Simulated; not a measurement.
**Density of states of SrAlSiH**

Space group P3m1 (No. 156). a = 4.229 Å, b = 4.229 Å, c = 4.965 Å, α = 90.00°, β = 90.00°, γ = 120.00°
```
atom  site  symmetry       x       y       z
  Sr    1a       3m.  0.0000  0.0000  0.0002
  Al    1c       3m.  0.6667  0.3333  0.4604
  Si    1b       3m.  0.3333  0.6667  0.5547
   H    1c       3m.  0.6667  0.3333  0.1077
```

The runs use the primitive cell with vectors (4.229, 0.000, 0.000), (-2.115, 3.663, 0.000), (0.000, 0.000, 4.965) Å, to which the k mesh refers.

Structure from Materials Project entry mp-570485 (possibly hypothetical), not relaxed further.

Level of theory: DFT, PBE, all-electron LAPW, scalar-relativistic.

Settings: a Γ-centred 7×7×5 k mesh, Fermi–Dirac smearing of 0.02 eV, basis error target 1 meV/atom, no spin polarisation.

(1) Which of the resolved shells contributes most in the top eV of the valence band?

(2) Tabulate the density of states.

## Answers

(1) Si 3p, with 68 % of all states there; Al 3p follows with 10 %.

(2) States per eV and cell, averaged over 0.4 eV, from -9.4 to 2.4 eV, with energies (bin centres) from the valence-band top; empty bins are left out. The partial columns, the largest 5 alone, are projections on Löwdin-orthogonalised atomic shells (those that the program's projection atoms carry: the occupied ones and, for some elements, an empty d or f shell; other empty shells have no column), summed over atoms of an element. Weights on diffuse s and p shells depend on that basis and aren't pure angular character.
```tsv
E (eV)	total	Si 3p	Al 3p	Si 3s	H 1s	Al 3s
-9.3	0.07	0.00	0.00	0.02	0.00	0.02
-8.9	0.49	0.01	0.03	0.18	0.02	0.14
-8.5	0.86	0.04	0.10	0.35	0.04	0.24
-8.1	0.94	0.05	0.15	0.39	0.04	0.22
-7.7	1.42	0.08	0.29	0.65	0.06	0.27
-7.3	1.23	0.05	0.31	0.63	0.04	0.16
-6.1	0.72	0.13	0.09	0.08	0.19	0.19
-5.7	1.78	0.27	0.30	0.22	0.52	0.36
-5.3	1.74	0.15	0.40	0.24	0.65	0.16
-4.9	0.65	0.04	0.14	0.12	0.28	0.03
-4.5	0.11	0.00	0.02	0.02	0.06	0.00
-4.1	0.01	0.00	0.00	0.00	0.00	0.00
-3.7	1.24	0.38	0.38	0.02	0.28	0.11
-3.3	1.78	0.65	0.55	0.04	0.34	0.11
-2.9	1.15	0.48	0.35	0.03	0.14	0.09
-2.5	1.23	0.57	0.42	0.03	0.08	0.08
-2.1	1.51	0.76	0.55	0.03	0.03	0.07
-1.7	1.54	0.84	0.56	0.02	0.02	0.05
-1.3	2.11	1.40	0.36	0.03	0.07	0.02
-0.9	3.74	2.56	0.36	0.04	0.30	0.04
-0.5	0.68	0.43	0.08	0.00	0.10	0.00
-0.1	0.02	0.01	0.00	0.00	0.01	0.00
0.7	0.13	0.01	0.04	0.02	0.00	0.01
1.1	0.63	0.06	0.22	0.06	0.02	0.05
1.5	1.33	0.15	0.44	0.10	0.05	0.10
1.9	2.16	0.27	0.64	0.16	0.07	0.20
2.3	2.28	0.25	0.45	0.14	0.07	0.21
```

Time and hardware: the run behind this (4 atoms in its input) took 59 s (wall time) on one thread (processor not recorded). Command: `dft run input.yaml --threads 1 --pin off --max-ram 3072MiB --backend cpu --events-out ev --progress --plain --runs-dir out`. The program was a development build.
